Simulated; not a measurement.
Input file:

```yaml
crystal:
  lattice:
    - [3.5907584554, -2.0729894714, 0.0009700324]
    - [3.5907584554, 2.0729894714, 0.0009700324]
    - [-0.0019824264, 0.0, 5.0689362781]
  atoms:
    - { symbol: Te, position: [0.6673622965, 0.6673622965, 0.2904222406] }
    - { symbol: Te, position: [0.3326377035, 0.3326377035, 0.7095777594] }
    - { symbol: Au, position: [0.0, 0.0, 0.0] }
basis:
  ecutwfc: 420
kpoints:
  mp_grid: { grid: [12, 12, 8] }
hamiltonian:
  xc: pbe
scf:
  occupations: { method: gaussian, width: 0.1 }
output:
  forces: true
  stress: true
  eigenvalues: true
relax:
  adjacent_minimum: "off"
  f_tol: 0.01
  max_steps: 30
  cell: { stress_tol: 0.1, fix: [volume] }
```

Launched with
```bash
dft run input.yaml --threads 1 --pin off --max-ram 2560MiB --backend cpu --events-out ev --progress --plain --runs-dir out
```

These are results of DFT PBE, scalar-relativistic, plane waves, PAW, not measurements.

From the run's log, abridged:

```
Pseudopotentials: kind: paw
Pseudopotential: Te, paw, valence charge 16, recommended cutoff 420 eV (normal)
Pseudopotential: Au, paw, valence charge 19, recommended cutoff 420 eV (normal)
Functional definition: PBE
Crystal: 3 atoms, lattice volume = 75.462 Å³
Basis set: ecut = 420 eV, 1435 PW (Γ), exchange–correlation on 60×60×72 points (8 copies of the dense FFT grid, shifted against one another)
Bands: 31, of which v1, the nominal top of the filled ones, is band 26 counted from 1 (25 counted from 0)
Symmetry: 4 space group operations
Space group: C2/m (ITA 12), of the structure as read, at distance tolerance 4.2e-5 Å
k-points: 320 of 1152
Initial density: superposition of atomic densities (neutral atoms: chi_scale 0, normalization atom), corrected by the library's trained network
Initial wavefunctions: pseudopotential atomic-orbital guess
Functional: x = pbe(κ = 0.804, μ = 0.21951497), c = pbe(β = 0.06672455)
SCF iter   1: F=—  HF=-27109.395393 eV  |F-HF|=—  |Δ(HF+E_count)|=         —  Δρ=1.28e-3  dr2=8.85e-4  ethr=1.77e-3  ⟨swp⟩=6.5  Hψ=42421  notcnv=0
SCF iter   2: F=—  HF=-27109.396142 eV  |F-HF|=—  |Δ(HF+E_count)|=   7.50e-4  Δρ=7.43e-4  dr2=5.82e-4  ethr=1.74e-6  ⟨swp⟩=3.0  Hψ=21426  notcnv=0
SCF iter   3: F=—  HF=-27109.395889 eV  |F-HF|=—  |Δ(HF+E_count)|=   2.53e-4  Δρ=2.98e-4  dr2=3.98e-5  ethr=1.14e-6  ⟨swp⟩=2.0  Hψ=16466  notcnv=0
SCF iter   4: F=—  HF=-27109.395973 eV  |F-HF|=—  |Δ(HF+E_count)|=   8.36e-5  Δρ=7.78e-5  dr2=8.14e-6  ethr=7.80e-8  ⟨swp⟩=2.0  Hψ=13294  notcnv=0
SCF iter   5: F=—  HF=-27109.395972 eV  |F-HF|=—  |Δ(HF+E_count)|=   8.06e-7  Δρ=2.55e-5  dr2=1.35e-6  ethr=1.60e-8  ⟨swp⟩=2.0  Hψ=12612  notcnv=0
SCF iter   6: F=—  HF=-27109.395972 eV  |F-HF|=—  |Δ(HF+E_count)|=   3.98e-7  Δρ=1.15e-5  dr2=1.94e-7  ethr=2.65e-9  ⟨swp⟩=2.0  Hψ=12724  notcnv=0
SCF iter   7: F=-27109.395973 eV  HF=-27109.395973 eV  |F-HF|=1.31e-9  |Δ(HF+E_count)|=   7.41e-8  Δρ=4.41e-6  dr2=2.02e-8  ethr=1.96e-10  ⟨swp⟩=8.5  Hψ=43276  notcnv=0
SCF 1 converged in 7 iterations: F = -27109.395973 eV  dr2 = 2.02e-8
relax step   1: F+E_penalty+E_count = -27109.39597250 eV  Δ(F+E_penalty+E_count) = +0.000e0 eV  max|allowed force component| = 1.081e-1 eV/Å  Δτ_max = 0.0000 Å  P = +4.752 GPa  Ω = 75.462 Å³  fix = [volume]  reactions: volume +4.752 GPa (7 SCF iters, dr2 threshold 1.00e-7 eV, accepted)
Basis set: ecut = 420 eV, 1447 PW (Γ), exchange–correlation on 60×60×72 points (8 copies of the dense FFT grid, shifted against one another)
Initial density: handed on by an earlier stage of this run
Initial wavefunctions: those handed on with the density
SCF iter   1: F=—  HF=-27109.393302 eV  |F-HF|=—  |Δ(HF+E_count)|=         —  Δρ=1.55e-3  dr2=1.83e-3  ethr=3.26e-6  ⟨swp⟩=2.6  Hψ=50773  notcnv=0
SCF iter   2: F=—  HF=-27109.392970 eV  |F-HF|=—  |Δ(HF+E_count)|=   3.32e-4  Δρ=6.45e-4  dr2=2.15e-4  ethr=3.26e-6  ⟨swp⟩=2.3  Hψ=13800  notcnv=0
SCF iter   3: F=—  HF=-27109.392961 eV  |F-HF|=—  |Δ(HF+E_count)|=   9.28e-6  Δρ=2.32e-4  dr2=2.43e-5  ethr=4.21e-7  ⟨swp⟩=2.4  Hψ=16514  notcnv=0
SCF iter   4: F=—  HF=-27109.392970 eV  |F-HF|=—  |Δ(HF+E_count)|=   9.51e-6  Δρ=4.14e-5  dr2=1.41e-6  ethr=4.76e-8  ⟨swp⟩=2.0  Hψ=17952  notcnv=0
SCF iter   5: F=-27109.392971 eV  HF=-27109.392971 eV  |F-HF|=2.09e-8  |Δ(HF+E_count)|=   5.94e-7  Δρ=1.13e-5  dr2=1.57e-7  ethr=5.88e-10  ⟨swp⟩=7.0  Hψ=44228  notcnv=0
SCF 2 converged in 5 iterations: F = -27109.392971 eV  dr2 = 1.57e-7
relax step   2: F+E_penalty+E_count = -27109.39297087 eV  Δ(F+E_penalty+E_count) = +3.002e-3 eV  max|allowed force component| = 2.125e-1 eV/Å  Δτ_max = 0.0295 Å  P = +4.372 GPa  Ω = 75.462 Å³  energy of the carried Pulay correction = +6.400e-18 eV  fix = [volume]  (5 SCF iters, dr2 threshold 3.00e-7 eV, rejected (line search))
Basis set: ecut = 420 eV, 1439 PW (Γ), exchange–correlation on 60×60×72 points (8 copies of the dense FFT grid, shifted against one another)
SCF iter   1: F=—  HF=-27109.397299 eV  |F-HF|=—  |Δ(HF+E_count)|=         —  Δρ=1.03e-3  dr2=7.91e-4  ethr=1.35e-6  ⟨swp⟩=2.8  Hψ=45128  notcnv=0
SCF iter   2: F=—  HF=-27109.397158 eV  |F-HF|=—  |Δ(HF+E_count)|=   1.41e-4  Δρ=4.31e-4  dr2=9.52e-5  ethr=1.35e-6  ⟨swp⟩=2.4  Hψ=14382  notcnv=0
SCF iter   3: F=—  HF=-27109.397163 eV  |F-HF|=—  |Δ(HF+E_count)|=   4.46e-6  Δρ=1.52e-4  dr2=1.04e-5  ethr=1.87e-7  ⟨swp⟩=2.4  Hψ=16104  notcnv=0
SCF iter   4: F=—  HF=-27109.397157 eV  |F-HF|=—  |Δ(HF+E_count)|=   5.56e-6  Δρ=2.68e-5  dr2=5.60e-7  ethr=2.04e-8  ⟨swp⟩=2.0  Hψ=17908  notcnv=0
SCF iter   5: F=—  HF=-27109.397161 eV  |F-HF|=—  |Δ(HF+E_count)|=   4.15e-6  Δρ=7.10e-6  dr2=7.10e-8  ethr=1.10e-9  ⟨swp⟩=2.0  Hψ=13443  notcnv=0
SCF iter   6: F=—  HF=-27109.397161 eV  |F-HF|=—  |Δ(HF+E_count)|=   2.50e-8  Δρ=2.93e-6  dr2=1.37e-8  ethr=1.39e-10  ⟨swp⟩=2.7  Hψ=16091  notcnv=0
SCF iter   7: F=—  HF=-27109.397161 eV  |F-HF|=—  |Δ(HF+E_count)|=   2.26e-9  Δρ=1.16e-6  dr2=1.95e-9  ethr=2.68e-11  ⟨swp⟩=2.5  Hψ=15423  notcnv=0
SCF iter   8: F=-27109.397161 eV  HF=-27109.397161 eV  |F-HF|=0.00e0  |Δ(HF+E_count)|=  4.37e-11  Δρ=3.04e-7  dr2=1.12e-10  ethr=1.00e-12  ⟨swp⟩=4.1  Hψ=41800  notcnv=0
SCF 3 converged in 8 iterations: F = -27109.397161 eV  dr2 = 1.12e-10
relax step   3: F+E_penalty+E_count = -27109.39716120 eV  Δ(F+E_penalty+E_count) = -1.189e-3 eV  max|allowed force component| = 2.653e-3 eV/Å  Δτ_max = 0.0098 Å  P = +4.599 GPa  Ω = 75.462 Å³  fix = [volume]  reactions: volume +4.599 GPa (8 SCF iters, accepted)
Initial wavefunctions: pseudopotential atomic-orbital guess (no wavefunctions were taken with the density)
SCF iter   1: F=—  HF=-27109.397154 eV  |F-HF|=—  |Δ(HF+E_count)|=         —  Δρ=1.33e-5  dr2=4.06e-9  ethr=6.46e-8  ⟨swp⟩=4.0  Hψ=68275  notcnv=0
SCF iter   2: F=—  HF=-27109.397163 eV  |F-HF|=—  |Δ(HF+E_count)|=   8.25e-6  Δρ=6.75e-6  dr2=1.02e-9  ethr=7.97e-12  ⟨swp⟩=3.9  Hψ=27000  notcnv=0
SCF iter   3: F=-27109.397163 eV  HF=-27109.397163 eV  |F-HF|=8.15e-10  |Δ(HF+E_count)|=   3.58e-7  Δρ=3.93e-7  dr2=4.90e-11  ethr=1.00e-12  ⟨swp⟩=4.7  Hψ=48155  notcnv=0
SCF 4 converged in 3 iterations: F = -27109.397163 eV  dr2 = 4.90e-11
SCF converged after 3 iterations
Free energy (F): -27109.397163 eV
Harris-Foulkes:  -27109.397163 eV  (|F-HF|=8.15e-10)
Internal energy: -27109.390663 eV  (E = F + TS)
E sigma→0 (E₀):  -27109.393913 eV
Entropy (-TS):   -0.006500 eV (-2.167 meV/atom)
Fermi energy:    13.231800 eV
--- Per-component energies (eV) ---
  E_band       = -754.170124
  E_kinetic    = 966.984140
  E_local      = -4472.088397  (includes V_loc(G=0)·N_el)
  E_nonlocal   = -548.035002
  E_hartree    = 2452.212939
  E_xc         = -477.879293
  E_vxc        = -485.282048  (∫ρ·V_xc dr)
  E_paw        = -19030.482783  (= ΣΔE_a)
  E_vpaw       = -1120.175952  (= ΣTr[D̂ρ^β])
  E_aug_tail   = 0.000988  (compensation charges beyond the density's cutoff)
  E_ewald      = -6000.103256
  E_smearing   = -0.006500  (= −TS)
--- Forces (eV/Å), atoms counted from 1 ---
  atom   1  Te    -0.00265432     0.00000000    -0.00046295
  atom   2  Te     0.00265432     0.00000000     0.00046295
  atom   3  Au     0.00000000     0.00000000     0.00000000
--- Stress (GPa, compression-positive) ---
        4.613275       0.000000      -0.006809
        0.000000       4.601658       0.000000
       -0.006809       0.000000       4.580577
  P = ⅓ Tr σ = 4.5985 GPa (45.985 kbar)
--- Band table (eV; the first three rows and the last of 320) ---
  k-point 0: bands = ["-92.9016", "-44.3512", "-44.3478", "-44.3009", "-24.1718", "-24.1698", "-24.1621", "-24.1466", "-24.1453", "-24.1443", "-24.1318", "-24.1312", "-24.1214", "-24.1205", "-0.5086", "3.1639", "6.6784", "7.3869", "7.3914", "8.5854", "8.5871", "9.4995", "12.7763", "12.7859", "12.8079", "12.8223", "14.1986", "16.2814", "16.5405", "19.1380", "19.1756"]
  k-point 1: bands = ["-92.9016", "-44.3512", "-44.3478", "-44.3009", "-24.1715", "-24.1695", "-24.1621", "-24.1466", "-24.1459", "-24.1449", "-24.1315", "-24.1309", "-24.1216", "-24.1206", "-0.4297", "2.8709", "6.9905", "7.4024", "7.4075", "8.5798", "8.5814", "9.5608", "12.3065", "12.3102", "13.3466", "13.3539", "13.9168", "16.0031", "17.1111", "18.9805", "19.0127"]
  k-point 2: bands = ["-92.9016", "-44.3512", "-44.3478", "-44.3009", "-24.1706", "-24.1686", "-24.1622", "-24.1473", "-24.1465", "-24.1464", "-24.1306", "-24.1300", "-24.1219", "-24.1209", "-0.1981", "2.2323", "7.4403", "7.4471", "7.6326", "8.5674", "8.5688", "9.7875", "11.9070", "11.9163", "13.1313", "13.9195", "13.9285", "16.2075", "17.7425", "18.5966", "18.6148"]
  k-point 319: bands = ["-92.9016", "-44.3523", "-44.3481", "-44.3008", "-24.1696", "-24.1608", "-24.1532", "-24.1532", "-24.1407", "-24.1395", "-24.1367", "-24.1341", "-24.1304", "-24.1210", "1.2743", "2.0980", "6.3888", "7.4107", "7.4881", "8.4185", "8.7817", "8.8180", "9.0454", "11.5745", "12.1823", "12.5205", "13.6506", "17.3895", "18.0337", "19.9379", "21.7424"]
--- Relaxed structure (3 steps of the walk, 2 accepted, 1 SCFs on fresh bases) ---
  F+E_penalty+E_count = -27109.39716292 eV   max|allowed force component| = 2.654e-3 eV/Å   (the final SCF, on the basis selected at the relaxed cell)
  cell:  # Å, volume = 75.4623 Å³
    - [3.59441805, -2.07525133, 0.00103993]
    - [3.59441805, 2.07525133, 0.00103993]
    - [-0.00188288, 0.0, 5.05825628]
  atoms:
    - { symbol: Te, position: [0.66727478, 0.66727478, 0.29235223] }
    - { symbol: Te, position: [0.33272521, 0.33272521, 0.70764776] }
    - { symbol: Au, position: [0.0, 0.0, 0.0] }
```

The relaxation met its thresholds.

Time: 2.8 min on 1 thread of Arm Neoverse V1 (shared host), peak memory 0.77 GiB.

Spin–orbit coupling is left out, which can shift energies with elements as heavy as these.